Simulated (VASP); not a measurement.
Runs of VASP 6.6.1 on In2Au. Symmetry: Fm-3m, No. 225, cubic system. Conventional cell: a = 6.502 Å, b = 6.502 Å, c = 6.502 Å, α = 90.00°, β = 90.00°, γ = 90.00°. Around Au (site symmetry m-3m) lie 8 In at 2.82 Å. In (site symmetry -43m) is surrounded by 4 Au at 2.82 Å. 

```tsv
task	level	cell	cutoff (eV)	smearing	gap on the mesh (eV)	pressure (GPa)	relaxed volume (Å³/atom)
relaxation of cell and atoms	BLYP+D3	relaxed	600	fermi-dirac 0.05 eV	none	0.0	(a)
relaxation of cell and atoms	BLYP+D3(BJ)	relaxed	600	fermi-dirac 0.05 eV	none	0.0	24.60
relaxation of cell and atoms	BLYP+D4	relaxed	600	fermi-dirac 0.05 eV	none	0.0	25.18
single point	PBE	as given	520	gaussian 0.026 eV	none	5.6	-
```

Alike in all rows: potentials or basis VASP PAW PBE potentials, release 64 (Au, In_d); no spin polarisation; k mesh 7 × 7 × 7.

Task: Fill in the values left out.

Result: (a) 25.44.

Caveats: the PAW data sets were made with another functional, which shifts forces and pressure a little (some runs); pairwise dispersion overbinds metals, which lowers pressure and volume (some runs); the volume moved by +11 % from the deposited cell, more than functionals usually miss (some runs).

A k mesh can miss the band edges, and the runs leave out spin-orbit coupling on Au, In.

A gap of «none» marks a metal or a gap under the smearing width.

Wall time of the runs with 3 atoms in the input: PBE single point, 28 s; BLYP+D3(BJ) cell relaxation, 2.2 min; BLYP+D3 cell relaxation, 2.2 min; BLYP+D4 cell relaxation, 3.5 min. They ran on one MPI rank of Intel Xeon Platinum 8488C (Sapphire Rapids). Launch command: `mpirun -np 1 vasp_std > vasp.out`. This isn't a like-for-like benchmark. The hosts were shared, so the times are rough.
